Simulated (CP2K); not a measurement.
Wanted: the native input for a CP2K 2026.2 run.

* Task: single point
* Functional: PBE
* Potentials or basis: POTENTIAL_UZH Ru GTH-PBE-q16, Nb GTH-PBE-q13; TZVP-MOLOPT-PBE-GTH basis
* Density cutoff: 6123 eV
* k mesh: 7 × 7 × 7
* Occupations: gaussian, width 0.05 eV
* Spin: no spin polarisation
* SCF solver: diagonalisation with k points
* Quickstep method: GPW
* EPS_DEFAULT: 1.0E-10
* EPS_SCF: 1.0E-6
* MAX_SCF: 100
* SCF_GUESS: ATOMIC
* k points reduced by the point group: yes
* Mesh centred on Gamma: yes
* CHOLESKY: OFF
* EPS_EIGVAL: 1.0E-7
* MIXING METHOD: BROYDEN_MIXING
* MIXING ALPHA: 0.4
* NBUFFER: 8
* NGRIDS: 5
* Basis sets: Ru TZVP-MOLOPT-PBE-GTH-q16, Nb TZVP-MOLOPT-PBE-GTH-q13
* Potentials: Ru GTH-PBE-q16 of POTENTIAL_UZH, Nb GTH-PBE-q13 of POTENTIAL_UZH
* ADDED_MOS: [26]
* REL_CUTOFF (Ry): 60 Ry
* MIXING BETA (1/bohr): 1.5 1/bohr
* CUTOFF of the grids: 450 Ry

The system is NbRu3.

```
Ru Nb
1.0
     3.88511    0.00000    0.00000
     0.00000    3.88511    0.00000
     0.00000    0.00000    3.88511
Ru Nb
3 1
Direct
  0.50000 0.00000 0.50000
  0.50000 0.50000 0.00000
  0.00000 0.50000 0.50000
  0.00000 0.00000 0.00000
```

The cell comes from a database or a generator and needn't be the stable form of this composition.

These files were run (other wordings do the same):

nbru3_scf.inp

```
&GLOBAL
  PROJECT nbru3_scf
  RUN_TYPE ENERGY_FORCE
  PRINT_LEVEL LOW
&END GLOBAL
&FORCE_EVAL
  METHOD QS
  STRESS_TENSOR ANALYTICAL
  &DFT
    BASIS_SET_FILE_NAME BASIS_MOLOPT_UZH
    POTENTIAL_FILE_NAME POTENTIAL_UZH
    &MGRID
      CUTOFF 450
      REL_CUTOFF 60
      NGRIDS 5
    &END MGRID
    &QS
      METHOD GPW
      EPS_DEFAULT 1.0E-10
    &END QS
    &KPOINTS
      SCHEME MONKHORST-PACK 7 7 7
      GAMMA_CENTERED T
      SYMMETRY T
      SYMMETRY_BACKEND SPGLIB
    &END KPOINTS
    &SCF
      SCF_GUESS ATOMIC
      EPS_SCF 1.0E-6
      MAX_SCF 100
      ADDED_MOS 26
      CHOLESKY OFF
      EPS_EIGVAL 1.0E-7
      &DIAGONALIZATION ON
        ALGORITHM STANDARD
      &END DIAGONALIZATION
      &MIXING ON
        METHOD BROYDEN_MIXING
        ALPHA 0.4
        BETA 1.5
        NBUFFER 8
      &END MIXING
      &SMEAR ON
        METHOD GAUSSIAN
        SIGMA [eV] 0.05
      &END SMEAR
    &END SCF
    &XC
      &XC_FUNCTIONAL PBE
      &END XC_FUNCTIONAL
    &END XC
    &PRINT
      &KPOINTS ON
      &END KPOINTS
      &MULLIKEN ON
      &END MULLIKEN
      &MO ON
        ENERGIES T
        OCCUPATION_NUMBERS T
        &EACH
          QS_SCF 0
        &END EACH
        ADD_LAST NUMERIC
      &END MO
    &END PRINT
  &END DFT
  &SUBSYS
    &CELL
      A 3.8851109900 0.0000000000 0.0000000000
      B 0.0000000000 3.8851109900 0.0000000000
      C 0.0000000000 0.0000000000 3.8851109900
      PERIODIC XYZ
    &END CELL
    &COORD
      Ru  1.9425554950 0.0000000000 1.9425554950
      Ru  1.9425554950 1.9425554950 0.0000000000
      Ru  0.0000000000 1.9425554950 1.9425554950
      Nb  0.0000000000 0.0000000000 0.0000000000
    &END COORD
    &KIND Ru
      BASIS_SET TZVP-MOLOPT-PBE-GTH-q16
      POTENTIAL GTH-PBE-q16
    &END KIND
    &KIND Nb
      BASIS_SET TZVP-MOLOPT-PBE-GTH-q13
      POTENTIAL GTH-PBE-q13
    &END KIND
    &PRINT
      &ATOMIC_COORDINATES ON
      &END ATOMIC_COORDINATES
      &CELL ON
      &END CELL
    &END PRINT
  &END SUBSYS
  &PRINT
    &FORCES ON
    &END FORCES
    &STRESS_TENSOR ON
    &END STRESS_TENSOR
  &END PRINT
&END FORCE_EVAL
```

Potentials or basis: POTENTIAL_UZH Ru GTH-PBE-q16, Nb GTH-PBE-q13; TZVP-MOLOPT-PBE-GTH basis.

Run with:

```console
$ OMP_NUM_THREADS=1 cp2k.psmp -i nbru3_scf.inp -o nbru3_scf.out
```

Results of the run:

| Item | Value |
| --- | --- |
| Pressure | 4.1 GPa |
| Band gap on the k mesh | none (metal or under the smearing width) |
| Mulliken charges | Ru -0.19; Nb +0.57 e |

Caveat: Mulliken charges move with the basis; the basis of atomic orbitals isn't converged, which shifts pressures, moduli and gaps.

It took 110 s on 1 thread of Arm Neoverse V2, with other jobs on the host, peak memory 0.59 GiB.
